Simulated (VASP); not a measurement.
Wanted: the native input for a VASP 6.6.1 run.

```yaml
Task: band structure
Functional: PBEsol
Potentials_or_basis: VASP PAW PBE potentials, release 64 (In_d, P)
Cutoff: 520 eV
k_mesh: 12 × 12 × 6
Occupations: gaussian, width 0.02 eV
Spin: no spin polarisation
Further_INCAR_settings: ALGO = Normal; EDIFF = 1e-07; NBANDS = 26
```

InP:

```
In P
1.0
     4.14935    0.00000    0.00000
    -2.07467    3.59344    0.00000
     0.00000    0.00000    6.81042
In P
2 2
Direct
  0.66667 0.33333 0.50017
  0.33333 0.66667 0.00017
  0.66667 0.33333 0.87483
  0.33333 0.66667 0.37483
```

Measurements of this composition are mostly on another form, of space group No. 216.

One way to write it, as run:

POSCAR

```
InP
1.0
    4.1493500000      0.0000000000      0.0000000000
   -2.0746700000      3.5934400000      0.0000000000
    0.0000000000      0.0000000000      6.8104200000
In P
2 2
Direct
    0.6666700000      0.3333300000      0.5001700000
    0.3333300000      0.6666700000      0.0001700000
    0.6666700000      0.3333300000      0.8748300000
    0.3333300000      0.6666700000      0.3748300000
```

INCAR.step1

```
PREC = Accurate
ENCUT = 520
EDIFF = 1E-7
ISMEAR = 0
SIGMA = 0.02
LREAL = F
LASPH = T
NELM = 80
ALGO = Normal
ISIF = 2
LWAVE = F
LCHARG = T
GGA = PS
NBANDS = 26
```

KPOINTS.step1

```
Automatic mesh
0
Gamma
  12 12 6
```

INCAR.step2

```
PREC = Accurate
ENCUT = 520
EDIFF = 1E-7
ISMEAR = 0
SIGMA = 0.05
LREAL = F
LASPH = T
NELM = 80
ALGO = Normal
ISIF = 2
LWAVE = F
LCHARG = F
GGA = PS
NBANDS = 26
ICHARG = 11
```

KPOINTS.step2

```
path GMKGALHA,LM,KH
20
line-mode
reciprocal
 0.0000000000  0.0000000000  0.0000000000  G
 0.5000000000  0.0000000000  0.0000000000  M

 0.5000000000  0.0000000000  0.0000000000  M
 0.3333333333  0.3333333333  0.0000000000  K

 0.3333333333  0.3333333333  0.0000000000  K
 0.0000000000  0.0000000000  0.0000000000  G

 0.0000000000  0.0000000000  0.0000000000  G
 0.0000000000  0.0000000000  0.5000000000  A

 0.0000000000  0.0000000000  0.5000000000  A
 0.5000000000  0.0000000000  0.5000000000  L

 0.5000000000  0.0000000000  0.5000000000  L
 0.3333333333  0.3333333333  0.5000000000  H

 0.3333333333  0.3333333333  0.5000000000  H
 0.0000000000  0.0000000000  0.5000000000  A

 0.5000000000  0.0000000000  0.5000000000  L
 0.5000000000  0.0000000000  0.0000000000  M

 0.3333333333  0.3333333333  0.0000000000  K
 0.3333333333  0.3333333333  0.5000000000  H
```

Potentials or basis: VASP PAW PBE potentials, release 64 (In_d, P).

Command:

```sh
$ cat potpaw_PBE.64/In_d/POTCAR potpaw_PBE.64/P/POTCAR > POTCAR
$ cp INCAR.step1 INCAR
$ cp KPOINTS.step1 KPOINTS
$ mpirun -np 1 vasp_std > vasp.out
$ cp INCAR.step2 INCAR
$ cp KPOINTS.step2 KPOINTS
$ mpirun -np 1 vasp_std > vasp.out
```

It gave:

```
Band gap on the k mesh  : 0.63 eV, direct
Band gap along the path : 0.63 eV, direct
```

Caveat: the log is that of the step along the path at fixed density, whose energy, stress, charges and moments have no meaning; spin-orbit coupling is left out, which moves the levels of the heavy elements.

Wall time 7 min on 1 thread of AMD EPYC 9R45 (Zen 5), on a shared host, peak memory 0.46 GiB.
